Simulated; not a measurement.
The cell is COD entry 9007536, as deposited and not checked against the literature; nothing was relaxed.

An input for FeF2 and the output that it gave: DFT, PBE, all-electron LAPW, scalar-relativistic.

```yaml
crystal:
  lattice:
    - [4.6945, 0.0, 0.0]
    - [0.0, 4.6945, 0.0]
    - [0.0, 0.0, 3.3097]
  atoms:
    - { symbol: Fe, position: [0.0, 0.0, 0.0], spin: 3.0 }
    - { symbol: Fe, position: [0.5, 0.5, 0.5], spin: 3.0 }
    - { symbol: F, position: [0.301, 0.301, 0.0] }
    - { symbol: F, position: [0.199, 0.801, 0.5] }
    - { symbol: F, position: [0.699, 0.699, 0.0] }
    - { symbol: F, position: [0.801, 0.199, 0.5] }
magnetization:
  spin_polarized: true
kpoints:
  mp_grid: { grid: [6, 6, 8] }
  band_path:
    path:
      - [0.0, 0.0, 0.0]
      - [0.0, 0.5, 0.0]
      - [0.5, 0.5, 0.0]
      - [0.0, 0.0, 0.0]
      - [0.0, 0.0, 0.5]
      - [0.0, 0.5, 0.5]
      - [0.5, 0.5, 0.5]
      - [0.0, 0.0, 0.5]
      - [0.0, 0.5, 0.0]
    npoints: 8
scf:
  occupations: { method: fermi_dirac, width: 0.08 }
hamiltonian:
  xc: pbe
  pseudopotentials: { kind: all_electron, lapw: { basis_error: 0.001 } }
output:
  forces: true
  stress: true
  eigenvalues: true
  populations: true
  dos: { projected: true, de: 0.2, e_range: [-14, 8] }
```

The log:

```
Fe: projections on atomic orbitals take those of the free atom 1s2 2s2 2p6 3s2 3p6 3d6 4s2, of charge +0.00 (hamiltonian.pseudopotentials.projection_atoms)
F: projections on atomic orbitals take those of the free atom 1s2 2s2 2p5, of charge +0.00 (hamiltonian.pseudopotentials.projection_atoms)
LAPW: plane waves up to 10.516 Å⁻¹, error target 1.0e-3 eV per atom; small_component_spin mean_spin; F in spheres of 0.917 Å, 9 of its electrons in bands, Dirac shells []; Fe in spheres of 1.081 Å, 16 of its electrons in bands, Dirac shells []
Engine: dft
Pseudopotentials: kind: all_electron
Pseudopotential: Fe, LAPW, valence charge 16, Koelling and Harmon's equation, gaussian nucleus
Pseudopotential: F, LAPW, valence charge 9, Koelling and Harmon's equation, gaussian nucleus
Functional definition: PBE
  parameter kappa = 0.804
  parameter beta = 0.06672455060314922
  exchange = pbe_x(kappa = kappa, mu = beta*pi^2/3)
  correlation = pbe_c(beta = beta)
Crystal: 6 atoms, lattice volume = 72.940 Å³
Basis set: ecut = 421.29246587382477 eV, 1459 PW (Γ), exchange–correlation at level 2
Bands: 45, of which v1, the nominal top of the filled ones, is band 34 counted from 1 (33 counted from 0)
Symmetry: 16 space group operations
Space group: P42/mnm (ITA 136), of the structure as read, at distance tolerance 4.2e-5 Å
Magnetic group: BNS 136.495 (UNI 1155), of the structure as read, at distance tolerance 4.2e-5 Å
k-points: 50 of 288
Non-local potential: Fe, projectors of the file, none
Non-local potential: F, projectors of the file, none
Initial density: superposition of atomic densities (chi_scale 0.1, normalization cell, long waves kept (reshape's long-wave potential 0.01 eV rms))
Starting moments: Σ|m| = 6 μB on 2 of 6 sites
Initial wavefunctions: plane waves of lowest kinetic energy (no species holds an atomic orbital)
Functional: x = pbe(κ = 0.804, μ = 0.2195149727645171), c = pbe(β = 0.06672455060314922)
iter 1 solved again at ethr=4.31e-3 eV; its pass at ethr=1.00e-1 eV (dr2=2.93e0 eV) is discarded
SCF iter   1: F=—  HF=-80145.556723 eV  |F-HF|=—  |Δ(HF+E_count)|=         —  Δρ=4.76e-2 (↑4.46e-2 ↓4.76e-2)  dr2=2.93e0  dr2_m=7.44e-1  M=8.000 μB ∫|m|=8.000 μB  β_m=0.30  ethr=4.31e-3  ⟨swp⟩=2.0  Hψ=28193  notcnv=0
Mixer restart at iter 1: flushing history
preconditioner: auto → Kerker (q_TF=auto, 2.697 Å⁻¹)  [metal: Δε(μ)=0.006 eV  Ē_g=15.204 eV  σ=0.080 eV  W_gap=0.02  n_scr=30 (ndim 8)  ℏωp=28.8 eV  f_vac=0.069  D(μ)=10.35/eV (n_scr^D=160)]
spin=Collinear: Kerker preconditioning applied to the charge; magnetization (m = ρ↑ − ρ↓) channel mixes plain (no charge-response kernel on spin).
SCF iter   2: F=—  HF=-80143.696602 eV  |F-HF|=—  |Δ(HF+E_count)|=    1.86e0  Δρ=2.87e-2 (↑2.86e-2 ↓2.87e-2)  dr2=9.75e-1  dr2_m=3.39e-1  M=8.000 μB ∫|m|=8.001 μB  β_m=0.50  ethr=4.31e-3  ⟨swp⟩=2.0  Hψ=13306  notcnv=0
SCF iter   3: F=—  HF=-80143.536336 eV  |F-HF|=—  |Δ(HF+E_count)|=   1.60e-1  Δρ=1.20e-2 (↑1.13e-2 ↓1.20e-2)  dr2=3.20e-1  dr2_m=2.58e-2  M=8.000 μB ∫|m|=8.004 μB  β_m=0.54  ethr=1.43e-3  ⟨swp⟩=2.0  Hψ=13698  notcnv=0
SCF iter   4: F=—  HF=-80143.524018 eV  |F-HF|=—  |Δ(HF+E_count)|=         —  Δρ=4.31e-3 (↑3.62e-3 ↓4.31e-3)  dr2=3.60e-2  dr2_m=2.06e-3  M=8.000 μB ∫|m|=8.006 μB  β_m=0.69  ethr=4.70e-4  ⟨swp⟩=2.0  Hψ=13658  notcnv=0
the basis was enlarged: its passes take 3.3 MiB over the memory plan, 2 of 2 planned eigensolver slots
SCF iter   5: F=—  HF=-80143.576653 eV  |F-HF|=—  |Δ(HF+E_count)|=         —  Δρ=3.59e-3 (↑2.06e-3 ↓3.59e-3)  dr2=1.55e-2  dr2_m=1.58e-3  M=8.000 μB ∫|m|=8.009 μB  β_m=0.69  ethr=5.30e-5  ⟨swp⟩=2.8  Hψ=13745  notcnv=0
Mixer restart at iter 5: flushing history
SCF iter   6: F=—  HF=-80143.598940 eV  |F-HF|=—  |Δ(HF+E_count)|=   2.23e-2  Δρ=2.93e-3 (↑1.24e-3 ↓2.93e-3)  dr2=8.25e-3  dr2_m=1.06e-3  M=8.000 μB ∫|m|=8.009 μB  β_m=0.85  ethr=2.29e-5  ⟨swp⟩=3.0  Hψ=13885  notcnv=0
SCF iter   7: F=—  HF=-80143.618520 eV  |F-HF|=—  |Δ(HF+E_count)|=   1.96e-2  Δρ=2.74e-3 (↑9.69e-4 ↓2.74e-3)  dr2=6.12e-3  dr2_m=9.03e-4  M=8.000 μB ∫|m|=8.010 μB  β_m=0.27  ethr=1.21e-5  ⟨swp⟩=3.0  Hψ=13600  notcnv=0
SCF iter   8: F=—  HF=-80143.628189 eV  |F-HF|=—  |Δ(HF+E_count)|=   9.67e-3  Δρ=1.99e-3 (↑4.51e-4 ↓1.99e-3)  dr2=2.63e-3  dr2_m=4.90e-4  M=8.000 μB ∫|m|=8.010 μB  β_m=0.59  ethr=9.01e-6  ⟨swp⟩=3.0  Hψ=13350  notcnv=0
iter 9 solved again at ethr=2.97e-7 eV; its pass at ethr=3.86e-6 eV (dr2=2.02e-4 eV) is discarded
SCF iter   9: F=—  HF=-80143.642593 eV  |F-HF|=—  |Δ(HF+E_count)|=   1.44e-2  Δρ=4.89e-4 (↑3.66e-4 ↓4.89e-4)  dr2=2.02e-4  dr2_m=4.25e-5  M=8.000 μB ∫|m|=8.011 μB  β_m=0.65  ethr=2.97e-7  ⟨swp⟩=2.0  Hψ=25220  notcnv=0
SCF iter  10: F=—  HF=-80143.643019 eV  |F-HF|=—  |Δ(HF+E_count)|=   4.25e-4  Δρ=5.05e-4 (↑1.54e-4 ↓5.05e-4)  dr2=2.16e-4  dr2_m=2.61e-5  M=8.000 μB ∫|m|=8.011 μB  β_m=0.82  ethr=2.97e-7  ⟨swp⟩=3.0  Hψ=15300  notcnv=0
SCF iter  11: F=—  HF=-80143.643634 eV  |F-HF|=—  |Δ(HF+E_count)|=   6.15e-4  Δρ=1.61e-4 (↑5.25e-5 ↓1.61e-4)  dr2=1.06e-5  dr2_m=4.68e-6  M=8.000 μB ∫|m|=8.011 μB  β_m=0.81  ethr=2.97e-7  ⟨swp⟩=3.0  Hψ=14868  notcnv=0
SCF iter  12: F=—  HF=-80143.643674 eV  |F-HF|=—  |Δ(HF+E_count)|=   4.05e-5  Δρ=1.04e-4 (↑2.21e-5 ↓1.04e-4)  dr2=3.76e-6  dr2_m=1.99e-6  M=8.000 μB ∫|m|=8.011 μB  β_m=0.91  ethr=1.56e-8  ⟨swp⟩=3.0  Hψ=13195  notcnv=0
SCF iter  13: F=—  HF=-80143.643700 eV  |F-HF|=—  |Δ(HF+E_count)|=   2.59e-5  Δρ=3.66e-5 (↑6.65e-6 ↓3.66e-5)  dr2=6.41e-7  dr2_m=2.29e-7  M=8.000 μB ∫|m|=8.011 μB  β_m=0.95  ethr=5.53e-9  ⟨swp⟩=3.0  Hψ=14287  notcnv=0
SCF iter  14: F=—  HF=-80143.643703 eV  |F-HF|=—  |Δ(HF+E_count)|=   3.02e-6  Δρ=1.03e-5 (↑2.68e-6 ↓1.03e-5)  dr2=9.21e-8  dr2_m=1.55e-8  M=8.000 μB ∫|m|=8.011 μB  β_m=0.98  ethr=9.43e-10  ⟨swp⟩=3.0  Hψ=13828  notcnv=0
SCF iter  15: F=—  HF=-80143.643703 eV  |F-HF|=—  |Δ(HF+E_count)|=   2.39e-7  Δρ=1.34e-6 (↑1.10e-6 ↓1.34e-6)  dr2=7.08e-9  dr2_m=7.89e-11  M=8.000 μB ∫|m|=8.011 μB  β_m=0.99  ethr=1.35e-10  ⟨swp⟩=3.0  Hψ=13880  notcnv=0
iter 16 did not close the SCF: its close was put off for a basis of augmented plane waves that was refined there (scf_convergence_deferred on its scf_iter line)
SCF iter  16: F=-80143.643703 eV  HF=-80143.643703 eV  |F-HF|=6.11e-10  |Δ(HF+E_count)|=   3.93e-9  Δρ=5.77e-7 (↑4.73e-7 ↓5.77e-7)  dr2=1.31e-9  dr2_m=2.23e-11  M=8.000 μB ∫|m|=8.011 μB  β_m=0.99  ethr=1.90e-11 (applied; sched 1.04e-11)  ⟨swp⟩=2.8  Hψ=12941  notcnv=0
SCF iter  17: F=—  HF=-80143.643756 eV  |F-HF|=—  |Δ(HF+E_count)|=         —  Δρ=3.67e-7 (↑2.78e-7 ↓3.67e-7)  dr2=1.13e-10  dr2_m=9.27e-12  M=8.000 μB ∫|m|=8.011 μB  β_m=0.99  ethr=1.87e-11 (applied; sched 1.93e-12)  ⟨swp⟩=2.0  Hψ=12792  notcnv=0
the basis was enlarged: its passes take 4.6 MiB over the memory plan, 2 of 2 planned eigensolver slots
SCF iter  18: F=-80143.643757 eV  HF=-80143.643757 eV  |F-HF|=3.20e-9  |Δ(HF+E_count)|=   8.94e-7  Δρ=3.15e-7 (↑1.59e-7 ↓3.15e-7)  dr2=3.70e-11  dr2_m=1.77e-11  M=8.000 μB ∫|m|=8.011 μB  ethr=1.90e-11 (applied; sched 1.00e-12)  ⟨swp⟩=2.5  Hψ=12984  notcnv=0
SCF 1 converged in 18 iterations: F = -80143.643757 eV  dr2 = 3.70e-11
WARN: an SCF from antiferromagnetic starting moments (-3.57, 3.57, 0.00, 0.00, 0.00, 0.00 Bohr magnetons, atom by atom) was not made, by what the run has read of turns of its moments that order reads lower: the deck asks for what bars it, or types moments that do (magnetization.spin_polarized, in the input reference, names some of the keys), or the run goes by scf.lower_state_search: light, the default, which as a rule tries one only behind a close that has lost an order of both signs, or on which an open d or half-filled 4f shell of a PAW file has lost a moment that was set nearer to Hund's than to what is left; or, under a Hubbard U, one that names an f shell that the input leaves bare beside given moments, or a larger moment for a shell of low spin that is given one. standard, with a start from the atoms, tries one behind each close (in a relaxation, ahead of its steps or at their end). To set out from that order, type those moments (crystal.atoms[].spin; where shells were raised to Hund's moment, beside crystal.symmetry.detect: false) under scf.lower_state_search: light. The bands of the close that named these starting moments, or of the one ahead of a search that led to it (under cold or Methfessel-Paxton smearing those of the Gaussian ahead of it) read a cost of -132.67 meV for the turn to them, carried on from a small turn (-132.67 by the pairs of d shells alone)
NSCF: frozen V_eff on 65 k-points
SCF converged after 18 iterations
Magnetization: 8.0000 μB (38.0000 up, 30.0000 down)
Absolute magnetization: 8.0111 μB (∫|ρ↑−ρ↓|)
Spin contamination: 0.0105 ħ² per cell (⟨S²⟩ above its minimum at these occupations)
Per-site moments (μB) at R_I (Å): [(3.5964528253309336, 1.08117863252252), (3.5964528253309336, 1.08117863252252), (0.11711872040555615, 0.9171680338365025), (0.11711872040555615, 0.9171680338365025), (0.11711872040555615, 0.9171680338365025), (0.11711872040555615, 0.9171680338365025)]
Free energy (F): -80143.643757 eV
Harris-Foulkes:  -80143.643757 eV  (|F-HF|=3.20e-9)
Internal energy: -80143.585226 eV  (E = F + TS)
E sigma→0 (E₀):  -80143.614491 eV
Entropy (-TS):   -0.058531 eV (-9.755 meV/atom)
Fermi energy:    8.613765 eV
--- Per-component energies (eV) ---
  E_band       = -6055.900143
  E_kinetic    = 81094.080757
  E_xc         = -4181.120145
  E_electrostatic = -157056.545837  (all electrons and nuclei)
  E_smearing   = -0.058531  (= −TS)
  E_closure    = 0.000000  (closes the sum)
  E_atoms      = -80106.737421  (free atoms, spherical and without spin; not in F)
  Σ components = -80143.643757   (vs F -80143.643757, Δ=0.00e0)
  Basis errors (estimates in eV, not in F): energy 5.4e-4 per atom: plane waves 5.0e-4 (2.9e-4 summed), levels above the bands 7.9e-51, relativity 2.8e-7, radial functions 4.3e-5, core shells 2.8e-7; eigenvalues (radial functions only) 5.9e-6; not estimated: angular momenta, meshes, grids; target (lapw.basis_error) 1.0e-3; muffin-tin radii F 0.917 Å, Fe 1.081 Å
--- Forces (eV/Å), atoms counted from 1 ---
  atom   1  Fe     0.00000000    -0.00000000     0.00000000
  atom   2  Fe    -0.00000000    -0.00000000    -0.00000000
  atom   3  F     -0.02138166    -0.02138166    -0.00000000
  atom   4  F      0.02138166    -0.02138166     0.00000000
  atom   5  F      0.02138166     0.02138166     0.00000000
  atom   6  F     -0.02138166     0.02138166    -0.00000000
  max |Σ_I F_I| component: 1.31e-30 eV/Å
--- Stress (GPa, compression-positive) ---
        3.644259       0.000000       0.000000
        0.000000       3.644259       0.000000
        0.000000       0.000000       4.301257
  P = ⅓ Tr σ = 3.8633 GPa (38.633 kbar)
--- Band table (eV; the first three rows and the last of 100) ---
  k-point 0 ↑: bands = ["-647.9094", "-647.9094", "-647.9094", "-647.9094", "-81.3081", "-81.3078", "-48.2339", "-48.2339", "-47.0728", "-47.0711", "-46.8106", "-46.8106", "-16.9531", "-16.3119", "-16.2805", "-16.2805", "-0.6586", "0.1503", "0.8391", "1.2321", "1.2321", "1.5623", "1.6519", "1.6519", "2.7407", "3.1253", "3.1253", "3.4122", "4.8311", "4.8311", "4.8403", "5.2255", "5.7421", "5.8634", "6.1839", "6.9164", "6.9164", "7.5056", "9.4502", "14.9222", "14.9222", "16.2665", "18.2902", "19.8200", "19.9664"]
  k-point 1 ↑: bands = ["-647.9094", "-647.9094", "-647.9094", "-647.9094", "-81.3080", "-81.3077", "-48.2338", "-48.2338", "-47.0744", "-47.0729", "-46.8103", "-46.8103", "-16.9132", "-16.3189", "-16.2811", "-16.2811", "-0.5636", "0.1809", "0.9353", "1.1449", "1.1449", "1.3990", "1.7922", "1.7922", "2.4355", "2.9891", "2.9891", "3.3294", "4.8515", "4.9220", "4.9220", "5.2859", "5.7017", "5.9657", "6.2636", "6.7880", "6.7880", "7.3918", "9.8638", "15.2946", "15.2946", "16.2980", "18.3557", "19.4551", "19.8397"]
  k-point 2 ↑: bands = ["-647.9094", "-647.9094", "-647.9094", "-647.9094", "-81.3078", "-81.3075", "-48.2335", "-48.2335", "-47.0783", "-47.0771", "-46.8097", "-46.8097", "-16.8052", "-16.3467", "-16.2828", "-16.2828", "-0.3096", "0.2481", "1.0559", "1.0855", "1.0855", "1.2123", "1.7955", "1.9523", "1.9523", "2.7103", "2.7103", "3.0710", "4.9091", "5.1162", "5.1162", "5.4360", "5.5868", "6.1617", "6.4277", "6.5180", "6.5180", "7.0507", "10.9541", "16.1953", "16.2335", "16.2335", "18.4929", "18.5655", "19.4116"]
  k-point 49 ↓: bands = ["-647.7932", "-647.7932", "-647.7932", "-647.7932", "-77.0478", "-77.0478", "-43.4472", "-43.4472", "-43.1437", "-43.1437", "-43.0601", "-43.0601", "-16.2484", "-16.2484", "-16.0950", "-16.0950", "0.2219", "0.2219", "0.9503", "0.9503", "1.8951", "1.8951", "2.1921", "2.1921", "3.0809", "3.0809", "3.2752", "3.2752", "8.4746", "8.4746", "8.9692", "8.9692", "9.0228", "9.0228", "10.0027", "10.0027", "10.3415", "10.3415", "16.1972", "16.1972", "16.7911", "16.7911", "17.5886", "17.5886", "17.9755"]
--- Löwdin populations: 6 sites ---
  site symbol       q [e]    m [muB]
     0     Fe     24.6372     3.7274
     1     Fe     24.6372     3.7274
     2      F      9.6313     0.1306
     3      F      9.6313     0.1306
     4      F      9.6313     0.1306
     5      F      9.6313     0.1306
  spilling = 0.002278 (of n_electrons = 88.000000)
```

Semilocal functionals without U often leave such compounds metallic or with too small a gap, and the real magnetic order may differ.

Runs of this kind can end on a higher state of the open shell or of the magnetic order, so this needn't be the ground state of the method.

Time and hardware: the run behind this (6 atoms in its input) took 3.1 min (wall time) on 2 threads (processor not recorded). The program was a development build.
